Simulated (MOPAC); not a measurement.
# PM7 on CsLuS2: a test of settings, part 2 of 2

Which settings matter? One reference run, then one change at a time; some changes are unwise on purpose.

MOPAC 23.2.5. The steps go on from the part before.

**5. Change: CUTOFP = 10**

run.mop

```
PM7 1SCF CUTOFP=10 GRADIENTS AUX(PRECISION=6) THREADS=1
crystal as a cluster of 3x3x1 conventional cells

Cs 0.000000 1 0.000000 1 0.000000 1
Lu -0.000000 1 0.000000 1 12.050317 1
S -0.000000 1 0.000000 1 18.648691 1
S 0.000000 1 0.000000 1 5.451944 1
Cs -1.999338 1 3.462956 1 0.000000 1
Lu -1.999338 1 3.462956 1 12.050317 1
S -1.999338 1 3.462956 1 18.648691 1
S -1.999338 1 3.462956 1 5.451944 1
Cs -3.998677 1 6.925912 1 0.000000 1
Lu -3.998677 1 6.925912 1 12.050317 1
S -3.998677 1 6.925912 1 18.648691 1
S -3.998677 1 6.925912 1 5.451944 1
Cs 3.998677 1 0.000000 1 0.000000 1
Lu 3.998677 1 0.000000 1 12.050317 1
S 3.998677 1 0.000000 1 18.648691 1
S 3.998677 1 0.000000 1 5.451944 1
Cs 1.999338 1 3.462956 1 0.000000 1
Lu 1.999338 1 3.462956 1 12.050317 1
S 1.999338 1 3.462956 1 18.648691 1
S 1.999338 1 3.462956 1 5.451944 1
Cs 1.999338 1 1.154319 1 8.033545 1
Lu 1.999338 1 1.154319 1 20.083862 1
S 1.999338 1 1.154319 1 2.581601 1
S 1.999338 1 1.154319 1 13.485489 1
Cs 0.000000 1 6.925912 1 0.000000 1
Lu 0.000000 1 6.925912 1 12.050317 1
S 0.000000 1 6.925912 1 18.648691 1
S 0.000000 1 6.925912 1 5.451944 1
Cs 0.000000 1 4.617274 1 8.033545 1
Lu 0.000000 1 4.617274 1 20.083862 1
S 0.000000 1 4.617274 1 2.581601 1
S 0.000000 1 4.617274 1 13.485489 1
Cs 0.000000 1 2.308637 1 16.067090 1
Lu 0.000000 1 2.308637 1 4.016772 1
S 0.000000 1 2.308637 1 10.615146 1
S 0.000000 1 2.308637 1 21.519034 1
Cs -1.999338 1 8.080230 1 8.033545 1
Lu -1.999338 1 8.080230 1 20.083862 1
S -1.999338 1 8.080230 1 2.581601 1
S -1.999338 1 8.080230 1 13.485489 1
Cs -1.999338 1 5.771593 1 16.067090 1
Lu -1.999338 1 5.771593 1 4.016772 1
S -1.999338 1 5.771593 1 10.615146 1
S -1.999338 1 5.771593 1 21.519034 1
Cs -3.998677 1 9.234549 1 16.067090 1
Lu -3.998677 1 9.234549 1 4.016772 1
S -3.998677 1 9.234549 1 10.615146 1
S -3.998677 1 9.234549 1 21.519034 1
Cs 7.997354 1 0.000000 1 0.000000 1
Lu 7.997354 1 0.000000 1 12.050317 1
S 7.997354 1 0.000000 1 18.648691 1
S 7.997354 1 0.000000 1 5.451944 1
Cs 5.998015 1 3.462956 1 0.000000 1
Lu 5.998015 1 3.462956 1 12.050317 1
S 5.998015 1 3.462956 1 18.648691 1
S 5.998015 1 3.462956 1 5.451944 1
Cs 5.998015 1 1.154319 1 8.033545 1
Lu 5.998015 1 1.154319 1 20.083862 1
S 5.998015 1 1.154319 1 2.581601 1
S 5.998015 1 1.154319 1 13.485489 1
Cs 3.998677 1 6.925912 1 0.000000 1
Lu 3.998677 1 6.925912 1 12.050317 1
S 3.998677 1 6.925912 1 18.648691 1
S 3.998677 1 6.925912 1 5.451944 1
Cs 3.998677 1 4.617274 1 8.033545 1
Lu 3.998677 1 4.617274 1 20.083862 1
S 3.998677 1 4.617274 1 2.581601 1
S 3.998677 1 4.617274 1 13.485489 1
Cs 3.998677 1 2.308637 1 16.067090 1
Lu 3.998677 1 2.308637 1 4.016772 1
S 3.998677 1 2.308637 1 10.615146 1
S 3.998677 1 2.308637 1 21.519034 1
Cs 1.999338 1 8.080230 1 8.033545 1
Lu 1.999338 1 8.080230 1 20.083862 1
S 1.999338 1 8.080230 1 2.581601 1
S 1.999338 1 8.080230 1 13.485489 1
Cs 1.999338 1 5.771593 1 16.067090 1
Lu 1.999338 1 5.771593 1 4.016772 1
S 1.999338 1 5.771593 1 10.615146 1
S 1.999338 1 5.771593 1 21.519034 1
Cs 0.000000 1 9.234549 1 16.067090 1
Lu 0.000000 1 9.234549 1 4.016772 1
S 0.000000 1 9.234549 1 10.615146 1
S 0.000000 1 9.234549 1 21.519034 1
Cs 9.996692 1 1.154319 1 8.033545 1
Lu 9.996692 1 1.154319 1 20.083862 1
S 9.996692 1 1.154319 1 2.581601 1
S 9.996692 1 1.154319 1 13.485489 1
Cs 7.997354 1 4.617274 1 8.033545 1
Lu 7.997354 1 4.617274 1 20.083862 1
S 7.997354 1 4.617274 1 2.581601 1
S 7.997354 1 4.617274 1 13.485489 1
Cs 7.997354 1 2.308637 1 16.067090 1
Lu 7.997354 1 2.308637 1 4.016772 1
S 7.997354 1 2.308637 1 10.615146 1
S 7.997354 1 2.308637 1 21.519034 1
Cs 5.998015 1 8.080230 1 8.033545 1
Lu 5.998015 1 8.080230 1 20.083862 1
S 5.998015 1 8.080230 1 2.581601 1
S 5.998015 1 8.080230 1 13.485489 1
Cs 5.998015 1 5.771593 1 16.067090 1
Lu 5.998015 1 5.771593 1 4.016772 1
S 5.998015 1 5.771593 1 10.615146 1
S 5.998015 1 5.771593 1 21.519034 1
Cs 3.998677 1 9.234549 1 16.067090 1
Lu 3.998677 1 9.234549 1 4.016772 1
S 3.998677 1 9.234549 1 10.615146 1
S 3.998677 1 9.234549 1 21.519034 1
Tv 11.996031 1 0.000000 1 0.000000 1
Tv -5.998015 1 10.388867 1 0.000000 1
Tv 0.000000 1 0.000000 1 24.100635 1
```

Command:

```
$ mopac run.mop
```

Log (excerpt; [...] marks lines left out):

```text
[...]
           Empirical Formula: Cs27 Lu27 S54  =   108 atoms
[...]
     SCF FIELD WAS ACHIEVED
[...]
                                                       MOPAC v23.2.5 Linux
          FINAL HEAT OF FORMATION =      28878.91667 KCAL/MOL =  120829.38734 KJ/MOL
          Calculated Heat of Formation is very large, re-run using keyword 'CHECK'
          H.o.F. per unit cell    =       1069.58951 KCAL, for 27 unit cells, unit cell = Cs1 Lu1 S2
          GRADIENT NORM           =      11142.29117          =       1072.16751 PER ATOM
          IONIZATION POTENTIAL    =          9.960009 EV
          HOMO LUMO ENERGIES (EV) =         -9.960 -9.041
          NO. OF FILLED LEVELS    =        216
          MOLECULAR WEIGHT        =      10043.7948         POINT GROUP:  C1
          VOLUME OF UNIT CELL     =       3003.546 CUBIC ANGSTROMS
          DENSITY                 =          5.553 GRAMS/CC
[...]
              NET ATOMIC CHARGES AND DIPOLE CONTRIBUTIONS
  ATOM NO.   TYPE          CHARGE      No. of ELECS.   s-Pop       p-Pop       d-Pop
    1         Cs           0.763944        0.2361     0.23593     0.00013
    2         Lu           0.589996        2.4100     0.90177     0.00016     1.50807
    3          S          -0.676982        6.6770     1.88145     4.78333     0.01220
    4          S          -0.676992        6.6770     1.88145     4.78334     0.01220
    5         Cs           0.763944        0.2361     0.23593     0.00013
    6         Lu           0.589979        2.4100     0.90176     0.00016     1.50809
    7          S          -0.676898        6.6769     1.88144     4.78326     0.01220
    8          S          -0.676973        6.6770     1.88145     4.78333     0.01220
    9         Cs           0.763952        0.2360     0.23592     0.00013
   10         Lu           0.590002        2.4100     0.90176     0.00016     1.50807
   11          S          -0.676997        6.6770     1.88145     4.78335     0.01220
   12          S          -0.677009        6.6770     1.88145     4.78336     0.01220
[...]
 * JOB ENDED NORMALLY *
[...]
```

Run time: 89 s. Hardware: 1 thread of Arm Neoverse N1, shared host; peak memory 0.18 GiB.

Against the reference run the gap moves by +0.14 eV and the energy by -5.7 meV/atom. The state is unphysical (a heat of formation of +267 kcal/mol an atom), so these numbers say nothing of the crystal.

**6. Change: method = RM1**

Edit run.mop of step 5 so:

```diff
@@ -1,2 +1,2 @@
-PM7 1SCF CUTOFP=10 GRADIENTS AUX(PRECISION=6) THREADS=1
+RM1 1SCF GRADIENTS AUX(PRECISION=6) THREADS=1
 crystal as a cluster of 3x3x1 conventional cells
```

Command:

```
$ mopac run.mop
```

Log:

```text
[... start of the log left out ...]
   101        Cs          5.9980      5.7716     16.0671
   102        Lu          5.9980      5.7716      4.0168
   103         S          5.9980      5.7716     10.6151
   104         S          5.9980      5.7716     21.5190
   105        Cs          3.9987      9.2345     16.0671
   106        Lu          3.9987      9.2345      4.0168
   107         S          3.9987      9.2345     10.6151
   108         S          3.9987      9.2345     21.5190

  S: (RM1): G.B. ROCHA, R.O. FREIRE, A.M.SIMAS, J.J.P. STEWART, J. COMP. CHEM. 27, 1101 (2006)
 DATA ARE NOT AVAILABLE FOR ELEMENT NO. 55
 Lu: (RM1): Filho, M.A.M., Dutra, J.D.L., et al., PLOS ONE, 2016, DOI: 10.1371/journal.pone.0154500

          SOME ELEMENTS HAVE BEEN SPECIFIED FOR WHICH
          NO PARAMETERS ARE AVAILABLE.  CALCULATION STOPPED.

          Parameters for some elements are missing

           Empirical Formula: Cs27 Lu27 S54  =   108 atoms

 ******************************************************************************
 *                                                                            *
 *     Error and normal termination messages reported in this calculation     *
 *                                                                            *
 * Parameters for some elements are missing                                   *
 * JOB ENDED NORMALLY                                                         *
 *                                                                            *
 ******************************************************************************

 TOTAL JOB TIME:             0.01 SECONDS

 == MOPAC DONE ==
```

Wall time 0.06 s (1 thread of Arm Neoverse N1, shared host); peak memory 0.014 GiB.

The program refused the job: «Parameters for some elements are missing».

**7. Change: SCFCRT = 1e-2**

Edit run.mop of step 6 so:

```diff
@@ -1,2 +1,2 @@
-RM1 1SCF GRADIENTS AUX(PRECISION=6) THREADS=1
+PM7 1SCF SCFCRT=1.D-2 GRADIENTS AUX(PRECISION=6) THREADS=1
 crystal as a cluster of 3x3x1 conventional cells
```

Command:

```
$ mopac run.mop
```

Log (excerpt; [...] marks lines left out):

```text
[...]
           Empirical Formula: Cs27 Lu27 S54  =   108 atoms
[...]
     SCF FIELD WAS ACHIEVED
[...]
                                                       MOPAC v23.2.5 Linux
          FINAL HEAT OF FORMATION =      28894.41775 KCAL/MOL =  120894.24386 KJ/MOL
          Calculated Heat of Formation is very large, re-run using keyword 'CHECK'
          H.o.F. per unit cell    =       1070.16362 KCAL, for 27 unit cells, unit cell = Cs1 Lu1 S2
          GRADIENT NORM           =      11159.41867          =       1073.81561 PER ATOM
          IONIZATION POTENTIAL    =          9.909639 EV
          HOMO LUMO ENERGIES (EV) =         -9.910 -9.135
          NO. OF FILLED LEVELS    =        216
          MOLECULAR WEIGHT        =      10043.7948         POINT GROUP:  C1
          VOLUME OF UNIT CELL     =       3003.546 CUBIC ANGSTROMS
          DENSITY                 =          5.553 GRAMS/CC
[...]
              NET ATOMIC CHARGES AND DIPOLE CONTRIBUTIONS
  ATOM NO.   TYPE          CHARGE      No. of ELECS.   s-Pop       p-Pop       d-Pop
    1         Cs           0.761281        0.2387     0.23859     0.00013
    2         Lu           0.594655        2.4053     0.90347     0.00017     1.50171
    3          S          -0.677983        6.6780     1.88148     4.78431     0.01220
    4          S          -0.677969        6.6780     1.88147     4.78430     0.01220
    5         Cs           0.761279        0.2387     0.23859     0.00013
    6         Lu           0.594641        2.4054     0.90346     0.00017     1.50173
    7          S          -0.677919        6.6779     1.88147     4.78426     0.01220
    8          S          -0.677979        6.6780     1.88147     4.78431     0.01220
    9         Cs           0.761285        0.2387     0.23858     0.00013
   10         Lu           0.594657        2.4053     0.90346     0.00017     1.50172
   11          S          -0.677997        6.6780     1.88147     4.78433     0.01220
   12          S          -0.678005        6.6780     1.88148     4.78433     0.01220
[...]
 * JOB ENDED NORMALLY *
[...]
```

It took 61 s on 1 thread of Arm Neoverse N1, shared host; peak memory 0.19 GiB.

Against the reference run the gap moves by -0.01 eV and the energy by +0.5 meV/atom. The state is unphysical (a heat of formation of +268 kcal/mol an atom), so these numbers say nothing of the crystal.

**8. Change: cluster = 1x1x1**

run.mop

```
PM7 1SCF GRADIENTS AUX(PRECISION=6) THREADS=1
crystal as a cluster of 1x1x1 conventional cells

Cs 0.000000 1 0.000000 1 0.000000 1
Lu -0.000000 1 0.000000 1 12.050317 1
S -0.000000 1 0.000000 1 18.648691 1
S 0.000000 1 0.000000 1 5.451944 1
Cs 1.999338 1 1.154319 1 8.033545 1
Lu 1.999338 1 1.154319 1 20.083862 1
S 1.999338 1 1.154319 1 2.581601 1
S 1.999338 1 1.154319 1 13.485489 1
Cs -0.000000 1 2.308637 1 16.067090 1
Lu -0.000000 1 2.308637 1 4.016772 1
S -0.000000 1 2.308637 1 10.615146 1
S -0.000000 1 2.308637 1 21.519034 1
Tv 3.998677 1 0.000000 1 0.000000 1
Tv -1.999338 1 3.462956 1 0.000000 1
Tv 0.000000 1 0.000000 1 24.100635 1
```

Command:

```
$ mopac run.mop
```

Log:

```text
[... start of the log left out ...]
    10        Lu         -0.0000      2.3086      4.0168
    11         S         -0.0000      2.3086     10.6151
    12         S         -0.0000      2.3086     21.5190

 General Reference for PM7:
 "Optimization of Parameters for Semiempirical Methods VI: More Modifications to the
 NDDO Approximations and Re-optimization of Parameters", J. J. P. Stewart, J. Mol. Mod., 1:32, 19 (2013)

           Empirical Formula: Cs3 Lu3 S6  =    12 atoms

          Translation vector length 1:    3.999 Angstroms
          Translation vector length 2:    3.999 Angstroms
          Translation vector length 3:   24.101 Angstroms

          Distance between faces 2 and 3 is unreasonably small: 3.463 Angstroms, min: 4.000
          Distance between faces 1 and 3 is unreasonably small: 3.463 Angstroms, min: 4.000

          One or more translation vectors are unreasonably small
          To over-ride this safety check, add keyword 'GEO-OK'

 ******************************************************************************
 *                                                                            *
 *     Error and normal termination messages reported in this calculation     *
 *                                                                            *
 * One or more translation vectors are unreasonably small                     *
 * JOB ENDED NORMALLY                                                         *
 *                                                                            *
 ******************************************************************************

 TOTAL JOB TIME:             0.01 SECONDS

 == MOPAC DONE ==
```

Run time: 0.06 s. Hardware: 1 thread of Arm Neoverse N1, shared host; peak memory 0.014 GiB.

The program refused the job.

**9. What moved**

The summary covers parts 1 to 2.

| change | ends | gap (eV) | energy (meV/atom) | pressure (GPa) | time |
| --- | --- | --- | --- | --- | --- |
| none | converged | 0.78 | 0 | – | 1.7 min |
| CUTOFP = 40 | converged | -0.03 | +4.1 | – | 1.8 min |
| method = MNDOD | refused | – | – | – | 0.06 s |
| CUTOFP = 10 | converged | +0.14 | -5.7 | – | 89 s |
| method = RM1 | refused | – | – | – | 0.06 s |
| SCFCRT = 1e-2 | converged | -0.01 | +0.5 | – | 61 s |
| cluster = 1x1x1 | refused | – | – | – | 0.06 s |

The first row holds values, the others changes from it. Keys are the program's: temperature in eV (tblite) or K (CP2K), cutoffs in Ry, CUTOFP in Å. Among the numerical settings, CUTOFP = 10 moves the energy most (-5.7 meV/atom). 3 of the 6 changes gave no result. The reference state itself is unphysical, so no row gives a property of the crystal; the table shows only how the method answers to its settings.
